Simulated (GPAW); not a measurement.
# GaN (P6_3mc) in GPAW: further runs, part 2 of 2

GPAW 26.7.0. The steps go on from the part before.

## 3. Band structure, optB88-vdW, spin-orbit coupling, no magnetisation

The input, run.py:

```python
import numpy as np
from ase.dft.bandgap import bandgap
from ase.io import read, write
from gpaw import GPAW, PW
from gpaw.spinorbit import soc_eigenstates

atoms = read('GaN.cif')

calc = GPAW(mode=PW(800),
            xc={'name': 'optB88-vdW', 'backend': 'libvdwxc'},
            kpts={'size': (7, 7, 4), 'gamma': True},
            occupations={'name': 'fermi-dirac', 'width': 0.05},
            nbands=18,
            convergence={'density': 1e-05, 'energy': 1e-05},
            maxiter=150,
            legacy_gpaw=True,
            txt='gpaw.txt')
atoms.calc = calc
energy = atoms.get_potential_energy()
forces = atoms.get_forces()
calc.write('gs.gpw')
write('result.traj', atoms)
print(f'Energy: {energy:.6f} eV')
print('Forces (eV/A):')
print(forces.round(4))
print('Fermi level:', round(calc.get_fermi_level(), 4), 'eV')
print(f'Gap: {bandgap(calc)[0]:.4f} eV, direct: {bandgap(calc, direct=True)[0]:.4f} eV')

path = atoms.cell.bandpath('GMKGALHA,LM,KH', npoints=100, eps=1e-4)
bs_calc = calc.fixed_density(kpts=path, symmetry='off', nbands=29,
                             convergence={'bands': 'CBM+6.0', 'eigenstates': 1e-6}, txt='bands.txt')
bs = bs_calc.band_structure()
bs.write('bs.json')
print(f'Gap on the path: {bandgap(bs_calc)[0]:.4f} eV')

soc = soc_eigenstates(bs_calc, theta=0, phi=0)
np.savetxt('soc_bands.dat', soc.eigenvalues(), fmt='%.4f')
mesh = soc_eigenstates('gs.gpw', theta=0, phi=0)
np.savetxt('soc_mesh.dat', mesh.eigenvalues(), fmt='%.4f')
print('Fermi level with spin-orbit coupling:', round(mesh.fermi_level, 4), 'eV')
```

The input, GaN.cif:

```cif
data_GaN
_cell_length_a 3.18000000
_cell_length_b 3.18000000
_cell_length_c 5.16600000
_cell_angle_alpha 90.00000000
_cell_angle_beta 90.00000000
_cell_angle_gamma 120.00000000
_space_group_name_H-M_alt 'P1'
_space_group_name_Hall 'P 1'
_space_group_IT_number 1
loop_
_space_group_symop_operation_xyz
'x,y,z'
loop_
_atom_site_label
_atom_site_type_symbol
_atom_site_symmetry_multiplicity
_atom_site_Wyckoff_symbol
_atom_site_fract_x
_atom_site_fract_y
_atom_site_fract_z
_atom_site_occupancy
Ga1 Ga 1 a 0.6666666667 0.3333333333 0.5000000000 1
Ga2 Ga 1 a 0.3333333333 0.6666666667 0.0000000000 1
N1 N 1 a 0.6666666667 0.3333333333 0.8750000000 1
N2 N 1 a 0.3333333333 0.6666666667 0.3750000000 1
```

Potentials or basis: GPAW PAW data sets (gpaw-data 1.2.1), pw.

Command:

```sh
> OMP_NUM_THREADS=1 python run.py
```

Hardware: 1 thread of Intel Xeon Platinum 8488C (Sapphire Rapids), shared host.

Results (log left out):

- Free energy: -73.6306 eV
- Largest force: 0.173 eV/Å
- Band gap on the k mesh: 2.17 eV, direct
- Band gap along the path: 2.17 eV, direct

Forces in eV/Å, atoms in the order of the input:
```
Ga   0.000  0.000 -0.172
Ga   0.000  0.000 -0.172
N    0.000  0.000  0.173
N    0.000  0.000  0.172
```

Levels at the corners of the path, in eV from the valence-band top:
```
point  band 14  band 15  band 16  band 17  band 18  band 19
    Γ    -0.01     0.00     0.00     2.17     2.17     4.47
    M    -2.25    -0.97    -0.97     5.21     5.21     5.76
    K    -2.99    -2.71    -2.71     5.25     5.25     7.97
    Γ    -0.01     0.00     0.00     2.17     2.17     4.47
    A    -0.53    -0.53    -0.53     4.46     4.46     4.46
    L    -1.89    -1.89    -1.89     4.57     4.57     4.57
    H    -1.47    -1.46    -1.46     6.63     6.63     6.66
    A    -0.53    -0.53    -0.53     4.46     4.46     4.46
    L    -1.89    -1.89    -1.89     4.57     4.57     4.57
    M    -2.25    -0.97    -0.97     5.21     5.21     5.76
    K    -2.99    -2.71    -2.71     5.25     5.25     7.97
    H    -1.47    -1.46    -1.46     6.63     6.63     6.66
```

Caveat: spin-orbit coupling was added after a scalar SCF, so levels and gaps hold it while energy, forces, pressure and moments don't; this program's spin-orbit splittings come out too wide for heavy elements; the PAW data sets were made with another functional, which shifts forces and pressure a little.

## 4. Equation of state, BEEF-vdW

The input, run.py:

```python
from ase import Atoms
from ase.eos import EquationOfState
from ase.io import Trajectory
from ase.units import GPa
from gpaw import GPAW, PW

atoms = Atoms(['Ga', 'Ga', 'N', 'N'],
              cell=[[3.18, 0.0, 0.0],
                    [-1.59, 2.753960784, 0.0],
                    [0.0, 0.0, 5.166]],
              scaled_positions=[[0.6666666667, 0.3333333333, 0.5],
                                [0.3333333333, 0.6666666667, 0.0],
                                [0.6666666667, 0.3333333333, 0.875],
                                [0.3333333333, 0.6666666667, 0.375]],
              pbc=True)

traj = Trajectory('eos.traj', 'w')
volumes, energies = [], []
for x in [0.94, 0.96, 0.98, 1.0, 1.02, 1.04, 1.06]:
    a = atoms.copy()
    a.set_cell(atoms.cell * x**(1 / 3), scale_atoms=True)
    calc = GPAW(mode=PW(800),
                xc={'name': 'BEEF-vdW', 'backend': 'libvdwxc'},
                kpts={'size': (7, 7, 4), 'gamma': True},
                occupations={'name': 'fermi-dirac', 'width': 0.05},
                nbands=18,
                convergence={'density': 1e-05, 'energy': 1e-05},
                maxiter=150,
                txt=f'eos-{x:.2f}.txt')
    a.calc = calc
    energies.append(a.get_potential_energy(force_consistent=True))
    volumes.append(a.get_volume())
    calc.write(f'eos-{x:.2f}.gpw')
    traj.write(a)
    print(f'{x:.2f} {volumes[-1]:10.4f} A^3 {energies[-1]:14.6f} eV', flush=True)

v0, e0, B = EquationOfState(volumes, energies, eos='birchmurnaghan').fit()
print(f'V0 = {v0:.4f} A^3, E0 = {e0:.6f} eV, B0 = {B / GPa:.2f} GPa')
```

Command:

```sh
> OMP_NUM_THREADS=1 python run.py
```

Results (log left out):

```yaml
Equilibrium_volume: "12.24 Å³/atom (rough: see the caveat)"
Bulk_modulus_at_fixed_shape_and_positions: 176 GPa (rough)
```

Energy against volume, from the lowest point:
```tsv
volume (Å³/atom)	energy (meV/atom)
10.632	149.48
10.858	105.13
11.084	69.70
11.310	42.27
11.537	22.00
11.763	8.05
11.989	0.00
```

Caveat: the data sets keep Ga 3d, Li 1s and Be 1s frozen, and some such compounds lay over 1.5 % in volume off other programs; the minimum lies near or beyond the end of the volumes run; the cell was scaled at fixed shape and fractional positions, which overstates the stiffness of a crystal with free parameters, most of all of layers and chains; the PAW data sets were made with another functional, which shifts forces and pressure a little.

## 5. Band structure, PBE, spin-orbit coupling, no magnetisation

The input, run.py:

```python
import numpy as np
from ase.dft.bandgap import bandgap
from ase.io import read, write
from ase.units import GPa
from gpaw import GPAW, PW
from gpaw.spinorbit import soc_eigenstates

atoms = read('GaN.xyz')

calc = GPAW(mode=PW(800),
            xc='PBE',
            kpts={'size': (7, 7, 4), 'gamma': True},
            occupations={'name': 'fermi-dirac', 'width': 0.05},
            nbands=18,
            convergence={'density': 1e-05, 'energy': 1e-05},
            maxiter=150,
            txt='gpaw.txt')
atoms.calc = calc
energy = atoms.get_potential_energy()
forces = atoms.get_forces()
stress = atoms.get_stress()
calc.write('gs.gpw')
write('result.traj', atoms)
print(f'Energy: {energy:.6f} eV')
print('Forces (eV/A):')
print(forces.round(4))
print('Stress (GPa):', (stress / GPa).round(3))
print('Fermi level:', round(calc.get_fermi_level(), 4), 'eV')
print(f'Gap: {bandgap(calc)[0]:.4f} eV, direct: {bandgap(calc, direct=True)[0]:.4f} eV')

path = atoms.cell.bandpath('GMKGALHA,LM,KH', npoints=60, eps=1e-4)
bs_calc = calc.fixed_density(kpts=path, symmetry='off', nbands=29,
                             convergence={'bands': 'CBM+6.0', 'eigenstates': 1e-6}, txt='bands.txt')
bs = bs_calc.band_structure()
bs.write('bs.json')
print(f'Gap on the path: {bandgap(bs_calc)[0]:.4f} eV')

soc = soc_eigenstates(bs_calc, theta=0, phi=0)
np.savetxt('soc_bands.dat', soc.eigenvalues(), fmt='%.4f')
mesh = soc_eigenstates('gs.gpw', theta=0, phi=0)
np.savetxt('soc_mesh.dat', mesh.eigenvalues(), fmt='%.4f')
print('Fermi level with spin-orbit coupling:', round(mesh.fermi_level, 4), 'eV')
```

The input, GaN.xyz:

```xyz
4
Lattice="3.1800000000 0.0000000000 0.0000000000 -1.5900000000 2.7539607840 0.0000000000 0.0000000000 0.0000000000 5.1660000000" Properties=species:S:1:pos:R:3 pbc="T T T"
Ga     1.5900000002      0.9179869279      2.5830000000
Ga    -0.0000000002      1.8359738561      0.0000000000
N      1.5900000002      0.9179869279      4.5202500000
N     -0.0000000002      1.8359738561      1.9372500000
```

Command:

```sh
> OMP_NUM_THREADS=1 python run.py
```

Hardware: 1 thread of Intel Xeon Platinum 8488C (Sapphire Rapids), shared host.

The run converged. Its results:

* Free energy: -24.1428 eV
* Pressure: 15.3 GPa
* Largest force: 0.181 eV/Å
* Band gap on the k mesh: 2.08 eV, direct
* Band gap along the path: 2.08 eV, direct

Forces in eV/Å, atoms in the order of the input:
```
Ga   0.000  0.000 -0.181
Ga   0.000  0.000 -0.181
N    0.000  0.000  0.181
N    0.000  0.000  0.180
```

Stress tensor (GPa, compression positive):
```
14.53  0.00  0.00
 0.00 14.53  0.00
 0.00  0.00 16.74
```

Levels at the corners of the path, in eV from the valence-band top:
| point | band 13 | band 14 | band 15 | band 16 | band 17 | band 18 | band 19 | band 20 |
| --- | --- | --- | --- | --- | --- | --- | --- | --- |
| Γ | -0.01 | -0.01 | 0.00 | 0.00 | 2.08 | 2.08 | 4.41 | 4.41 |
| M | -2.29 | -2.29 | -0.98 | -0.98 | 5.15 | 5.15 | 5.71 | 5.71 |
| K | -3.05 | -3.03 | -2.75 | -2.75 | 5.18 | 5.18 | 7.99 | 7.99 |
| Γ | -0.01 | -0.01 | 0.00 | 0.00 | 2.08 | 2.08 | 4.41 | 4.41 |
| A | -0.54 | -0.54 | -0.54 | -0.54 | 4.40 | 4.40 | 4.40 | 4.40 |
| L | -1.91 | -1.91 | -1.91 | -1.91 | 4.50 | 4.50 | 4.50 | 4.50 |
| H | -1.49 | -1.49 | -1.48 | -1.48 | 6.57 | 6.57 | 6.60 | 6.60 |
| A | -0.54 | -0.54 | -0.54 | -0.54 | 4.40 | 4.40 | 4.40 | 4.40 |
| L | -1.91 | -1.91 | -1.91 | -1.91 | 4.50 | 4.50 | 4.50 | 4.50 |
| M | -2.29 | -2.29 | -0.98 | -0.98 | 5.15 | 5.15 | 5.71 | 5.71 |
| K | -3.05 | -3.03 | -2.75 | -2.75 | 5.18 | 5.18 | 7.99 | 7.99 |
| H | -1.49 | -1.49 | -1.48 | -1.48 | 6.57 | 6.57 | 6.60 | 6.60 |

Caveat: the data sets keep Ga 3d, Li 1s and Be 1s frozen, and some such compounds lay over 1.5 % in volume off other programs; spin-orbit coupling was added after a scalar SCF, so levels and gaps hold it while energy, forces, pressure and moments don't; this program's spin-orbit splittings come out too wide for heavy elements; so large a pressure means that the cell lies far from this level's equilibrium, or that cutoff or potentials fall short.

## 6. Overview

```tsv
task	level	spin	older calculator (legacy_gpaw)	band path	band points	spin axis theta (degrees)	spin axis phi (degrees)	gap on the mesh (eV)	largest force (eV/Å)
equation of state	optB88-vdW	off	yes	-	-	-	-	-	-
band structure	optB88-vdW	SOC, no magnetisation	yes	GMKGALHA,LM,KH	100	0	0	2.17	0.17
equation of state	BEEF-vdW	off	-	-	-	-	-	-	-
band structure	PBE	SOC, no magnetisation	-	GMKGALHA,LM,KH	60	0	0	2.08	0.18
```

Alike in all rows: potentials or basis GPAW PAW data sets (gpaw-data 1.2.1), pw; cell as given; k mesh 7 × 7 × 4; cutoff (eV) 800; smearing fermi-dirac 0.05 eV.

Caveats: the data sets keep Ga 3d, Li 1s and Be 1s frozen, and some such compounds lay over 1.5 % in volume off other programs (some runs); the PAW data sets were made with another functional, which shifts forces and pressure a little (some runs); the minimum lies near or beyond the end of the volumes run (some runs); the cell was scaled at fixed shape and fractional positions, which overstates the stiffness of a crystal with free parameters, most of all of layers and chains (some runs); spin-orbit coupling was added after a scalar SCF, so levels and gaps hold it while energy, forces, pressure and moments don't (some runs); this program's spin-orbit splittings come out too wide for heavy elements (some runs); so large a pressure means that the cell lies far from this level's equilibrium, or that cutoff or potentials fall short (some runs).

Absolute energies hang on the potentials; compare differences alone.

## 7. How close it comes

Step 3. Against the measured gap of GaN, 3.503 eV (direct; quoted in “Studying electronic properties in GaN without electrical contacts using γ-γ vs e−-γ Perturbed Angular Correlations”, 2019, pmc:6823545), the calculated 2.17 eV is off by -1.33 eV. The value is that of optB88-vdW, without temperature or zero-point motion.

Step 5. Measured gap of GaN: 3.503 eV (direct; quoted in “Studying electronic properties in GaN without electrical contacts using γ-γ vs e−-γ Perturbed Angular Correlations”, 2019, pmc:6823545). This calculation gives 2.08 eV (-1.43 eV). The value is that of PBE, without temperature or zero-point motion. Semilocal functionals fall short of measured gaps as a rule.
